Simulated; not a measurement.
## RuTe₂: the gap against volume

RuTe₂, Pnnm, a = 5.235 Å, b = 6.347 Å, c = 3.992 Å. The structure is a COD entry; whether it is the stable form wasn't checked. The program: LDA, PAW, 420 eV, Γ-centred 8×6×10 mesh on 6 atoms, Gaussian smearing 0.02 eV; no spin polarisation. Shape and atoms are relaxed at each volume; x = ln(V/V0) with V0 = 22.109 Å³/atom. The gap is read at the mesh points alone.

| x | gap y (eV) |
| --- | --- |
| -0.0619 | 0.390 |
| -0.0305 | ? |
| 0.0000 | 0.307 |
| 0.0296 | 0.269 |
| 0.0583 | 0.234 |

**Question.** Fit a straight line to the other rows, give the volume deformation potential of the gap and its pressure coefficient, and predict the missing gap. B0 = 128.9 GPa.

**Answer.** Means x = 0.006500, y = 0.30000; Σ(Δx)² = 0.007938, ΣΔxΔy = -0.01034; the slope is their ratio. y = 0.3085 − 1.302 x. The slope is the deformation potential a = dE_g/d ln V = -1.30 eV, and dE_g/dP = −a/B0 = 10.1 meV/GPa. At x = -0.0305 the fit asked for gives 0.348 eV. The run gave 0.345 eV, so the fit is 0.003 eV too high, a small miss on the scale of the series.

Spin-orbit coupling is left out, which matters for the bands of heavy elements. Semilocal functionals give gaps under the measured ones; changes of the gap mostly carry over better.

Wall-clock times with 6 atoms in the input, where recorded: LDA fixed-volume relaxation (4 runs), 3.2 to 3.4 min each; LDA cell relaxation, 5.3 min. They ran on one thread of Arm Neoverse V2. Each time covers all that its run computed. The hosts were shared with other jobs. The program was a development build.
